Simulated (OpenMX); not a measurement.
CsH:

```
Cs H
1.0
     0.00000    3.18800    3.18800
     3.18800    0.00000    3.18800
     3.18800    3.18800    0.00000
Cs H
1 1
Direct
  0.00209 0.00962 0.00221
  0.50240 0.49244 0.50701
```

The cell isn't the ideal one: atoms moved at random, drawn with an rms of 0.05 Å.

Base run:

```yaml
Program: OpenMX 3.8.5
Functional: PBE
Potentials_or_basis: OpenMX 2013 PBE set, Cs12.0-s3p2d2, H6.0-s2p1, grid cutoff 300 Ry
k_mesh: 11 × 11 × 11
Occupations: fermi-dirac, width 0.05 eV
Spin: no spin polarisation
```

Its results: band gap on the k mesh 2.33 eV, direct; pressure 0.8 GPa; largest force 0.038 eV/Å.

The run is repeated on the same cell with these changes: k mesh from 11 × 11 × 11 to 5 × 5 × 5. What comes out?

Band gap on the k mesh 2.74 eV, direct; pressure 0.8 GPa; largest force 0.038 eV/Å.

Caveats: spin-orbit coupling is left out, which moves the levels of the heavy elements; an odd mesh through Γ misses points on the zone boundary, where band edges often lie; the basis of atomic orbitals isn't converged, which shifts pressures, moduli and gaps.

Of two timed runs behind this (PBE single point; inputs of 2 atoms), the shorter took 4 min of wall time and the longer 4.4 min, on one thread of Arm Neoverse N1. Launch command: `openmx CsH.dat -nt 1 > CsH.std`. The hosts were shared, so the times are rough.
